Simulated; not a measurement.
## LiNbO3 (R3c)

The calculation used an electronic-structure code, DFT PBE, scalar-relativistic, plane waves, PAW.

Cutoff 420 eV; k points 6×6×6 on the computed 10-atom cell (Γ-centred); Gaussian smearing, width 0.02 eV; no spin polarisation.

The structure is relaxed at this level of theory with its symmetry kept.

Space group R3c:H (No. 161). a = 5.190 Å, b = 5.190 Å, c = 14.014 Å, α = 90.00°, β = 90.00°, γ = 120.00°
| atom | site | symmetry | x | y | z |
| --- | --- | --- | --- | --- | --- |
| Li | 6a | 3. | 0.6667 | 0.3333 | 0.0517 |
| Nb | 6a | 3. | 0.6667 | 0.3333 | 0.3329 |
| O | 18b | 1 | 0.0088 | 0.3805 | 0.2701 |

(1) Formation energy from the elements' standard states (uncorrected)?

(2) Kohn–Sham band gap?

(3) Löwdin character of the top 1 eV of the valence band?

(4) Löwdin character of the lowest 1 eV of the conduction band?

(5) Electron masses at the edge by Cartesian direction of the computed cell, whose vectors are (2.595, 1.498, 4.671), (-2.595, 1.498, 4.671), (0.000, -2.996, 4.671) Å (m_e; degenerate bands sorted by energy; no spin-orbit coupling)?

(6) Hole masses at the edge by Cartesian direction of the computed cell, whose vectors are (2.595, 1.498, 4.671), (-2.595, 1.498, 4.671), (0.000, -2.996, 4.671) Å (m_e; degenerate bands sorted by energy; no spin-orbit coupling)?

(7) Bulk modulus?

(8) Its pressure derivative?

(9) Electronic dielectric constant xx, yy, zz of the computed cell, whose vectors are (2.595, 1.498, 4.671), (-2.595, 1.498, 4.671), (0.000, -2.996, 4.671) Å (independent particles)?

(10) Bader charges (e)?

Results:

(1) -2.573 eV/atom.

(2) 3.53 eV, indirect from (-0.125, -0.125, -0.125) to (0.000, 0.380, -0.385) (the valley at (-0.107, 0.000, -0.107) lies within 0.03 eV, so the order isn't resolved).

(3) O 2p 94 %.

(4) Nb 4d 74 %, O 2p 21 %.

(5) x: 1.4; y: 1.1; z: 0.93.

(6) x: 2.1, 1.2; y: 2.0, 1.2; z: 5.2, 5.2.

(7) 99 GPa.

(8) 5.9.

(9) 5.9, 5.9, 5.3.

(10) Li (2 in the cell) 0.90, Nb (2 in the cell) 2.74, O (6 in the cell) -1.21.

Cost: 15 of the runs behind this took 3.3 s to 4.9 min of wall time each (median 80 s), on 1 to 2 threads of Intel Xeon 6975P-C (Granite Rapids) or Intel Xeon at 2.5 GHz (Skylake/Cascade Lake), where recorded. Among them: PBE cell relaxation, 34 s on 2 threads; PBE single point, 50 s on 2 threads; PBE fixed-volume relaxation (7 runs), 80 s to 2.1 min each on 2 threads. The times give a sense of scale, and aren't a controlled comparison. Some hosts were shared with other jobs. The program was a development build.
